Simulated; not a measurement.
This script for a band structure of TaAgO₃, space group Pm-3m with the program through its Python package holds a mistake.

Script `taago3_bands.py`:
```python
"""Band structure of TaAgO3."""

import sys

import dft as az
import numpy as np
from pymatgen.core import Lattice, Structure
from pymatgen.io.ase import AseAtomsAdaptor


def main() -> None:
    pmg_structure = Structure(
        Lattice([(3.99937, 0.0, 0.0), (0.0, 3.99937, 0.0), (0.0, 0.0, 3.99937)]),
        ["Ta", "Ag", "O", "O", "O"],
        [
            (0.0, 0.0, 0.0),
            (0.5, 0.5, 0.5),
            (0.0, 0.0, 0.5),
            (0.0, 0.5, 0.0),
            (0.5, 0.0, 0.0),
        ],
    )
    taago3 = az.Crystal.from_ase(AseAtomsAdaptor.get_atoms(pmg_structure))

    # the path, as fractions of this cell reciprocal vectors
    path = [
        ("G", (0.0, 0.0, 0.0)),
        ("X", (0.0, 0.5, 0.0)),
        ("M", (0.5, 0.5, 0.0)),
        ("G", (0.0, 0.0, 0.0)),
        ("R", (0.5, 0.5, 0.5)),
    ]
    job = (
        taago3.calculation()
        .functional("PBE")
        .occupations(az.OccupationsMethod.FIXED)
        .basis(38 * az.Ry)
        .band_structure([point for _, point in path], intervals=8)
    )
    try:
        result = job.run(threads=1)
    except az.NonConvergedError as error:
        sys.exit(f"no convergence: {error}")
    except az.RefusalError as error:
        sys.exit(f"input refused: {error}")
    report = result.report

    print(f"free energy      {report['free_energy_ev']:.5f} eV")
    print(f"per atom         {report['free_energy_ev'] / len(result.lattice.sites):.5f} eV")
    print(f"SCF iterations   {report['n_iterations']}  (converged: {report['converged']})")

    bands = result.band_structure()
    fermi = bands.fermi_energy_ev
    for spin, channel in enumerate(bands.channels):
        print("channel", spin, "- levels within 8 eV of the Fermi level")
        for i, (label, _) in enumerate(path):
            levels = channel.eigenvalues_ev[i * 8] - fermi
            print(f"  {label:3s}", " ".join(f"{e:7.3f}" for e in levels if abs(e) < 8))


if __name__ == "__main__":
    main()
```

```console
$ python taago3_bands.py
Traceback (most recent call last):
  File "taago3_bands.py", line 62, in <module>
    main()
    ~~~~^^
  File "taago3_bands.py", line 41, in main
    result = job.run(threads=1)
  ...
dft.errors.InputError: no k-points: add .kpoints(mesh), or .kpoints with spacing=, density= or length=, or points= for k-points listed one by one  [kpoints.mp_grid]
```
(Library frames cut from the traceback.)

Why does it end like this?

The fault: the k-points aren't stated. The correction:

```diff
--- before
+++ after
@@ -34,2 +34,3 @@
         taago3.calculation()
+        .kpoints(4)
         .functional("PBE")
```

After the fix:

`python taago3_bands.py` gives:
```text
free energy      -19227.52791 eV
per atom         -3845.50558 eV
SCF iterations   6  (converged: True)
channel 0 - levels within 8 eV of the Fermi level
  G    -3.059  -3.059  -3.059  -1.672  -1.672  -1.585  -1.585  -1.585  -1.342  -1.342  -1.342  -1.078  -1.078  -1.078   1.714   2.211   2.211   2.211   6.387
  X    -5.741  -3.227  -3.193  -3.193  -3.087  -3.087  -2.824  -1.523  -1.523  -1.478  -1.378  -0.247  -0.181  -0.181   2.063   4.659   4.659   4.917   6.159
  M    -5.816  -5.671  -5.389  -3.627  -3.627  -2.235  -2.235  -1.979  -1.548  -1.367  -1.279  -0.576  -0.576   0.000   4.718   4.718   5.226   6.116   7.402
  G    -3.059  -3.059  -3.059  -1.672  -1.672  -1.585  -1.585  -1.585  -1.342  -1.342  -1.342  -1.078  -1.078  -1.078   1.714   2.211   2.211   2.211   6.387
  R    -5.782  -5.656  -5.656  -4.930  -4.930  -4.930  -1.500  -1.500  -1.500  -1.285  -1.285  -0.316  -0.316  -0.316   3.457   6.058   6.058   6.058
```

Reading the output:
- Absolute energies stand on the zero of these potentials, so only differences at equal settings mean something.
- Spin is left out of this run.
- The Fermi level of a run with fixed occupations marks the highest occupied state on its mesh, not mid-gap.
- This cell is a computed structure, which may not be the phase found in nature.
- Levels are Kohn-Sham eigenvalues on this mesh, without spin-orbit coupling.
- Cost: of the order of 5 core-seconds.

(Lines on the test bed's own set-up are left out of the output.)
